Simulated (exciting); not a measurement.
# HgS: band structure with PBE

The system is HgS.

```xyz
2
Lattice="0.0000 2.9259 2.9259 2.9259 0.0000 2.9259 2.9259 2.9259 0.0000" Properties=species:S:1:pos:R:3 pbc="T T T"
Hg    0.0000    0.0000    0.0000
S     4.3888    4.3888    4.3888
```

Measurements of this composition are mostly on another form, of space group No. 152.

| Property | Result |
| --- | --- |
| Program | exciting sodium |
| Task | band structure |
| Functional | PBE |
| Potentials or basis | all-electron LAPW+lo, shipped species files, valence relativity iora* |
| rgkmax | 7.5 |
| k mesh | 8 × 8 × 8 |
| Occupations | fermi-dirac, width 0.05 eV |
| Spin | no spin polarisation |
| outputlevel | low |
| gmaxvr (cutoff of density and potential) | 14 1/bohr |
| lmaxapw (and lmaxmat) | 10 |
| lmaxvr | 8 |
| nempty | 10 |
| Valence relativity | iora* |
| epsengy | 1e-05 Ha |
| epspot | 1e-05 Ha |
| maxscl | 60 |
| Muffin-tin radii | Hg 2.3, S 1.9 bohr |

```yaml
Band_gap_on_the_k_mesh: none (metal or under the smearing width)
```

Levels at the corners of the path, in eV from the Fermi level:
```csv
point,band 8,band 9,band 10,band 11,band 12,band 13,band 14,band 15,band 16,band 17
Γ,-6.26,-6.26,-0.51,-0.06,-0.06,-0.06,5.95,5.95,5.95,9.93
X,-6.10,-5.82,-4.92,-2.39,-2.39,3.18,3.39,8.47,10.20,10.20
W,-6.32,-5.48,-5.22,-2.88,-2.38,3.76,5.26,6.71,7.84,10.57
K,-6.18,-5.61,-5.17,-2.93,-1.94,3.28,4.67,8.09,8.46,9.12
Γ,-6.26,-6.26,-0.51,-0.06,-0.06,-0.06,5.95,5.95,5.95,9.93
L,-6.18,-5.85,-5.57,-1.03,-1.03,1.55,6.70,6.70,6.88,10.12
U,-6.18,-5.61,-5.17,-2.93,-1.94,3.28,4.67,8.09,8.46,9.12
W,-6.32,-5.48,-5.22,-2.88,-2.38,3.76,5.26,6.71,7.84,10.57
L,-6.18,-5.85,-5.57,-1.03,-1.03,1.55,6.70,6.70,6.88,10.12
K,-6.18,-5.61,-5.17,-2.93,-1.94,3.28,4.67,8.09,8.46,9.12
U,-6.18,-5.61,-5.17,-2.93,-1.94,3.28,4.67,8.09,8.46,9.12
X,-6.10,-5.82,-4.92,-2.39,-2.39,3.18,3.39,8.47,10.20,10.20
```

Run time: 2.3 min on 1 thread of Arm Neoverse V2 (shared host), peak memory 0.14 GiB.

Caveat: spin-orbit coupling is left out, which moves the levels of the heavy elements.
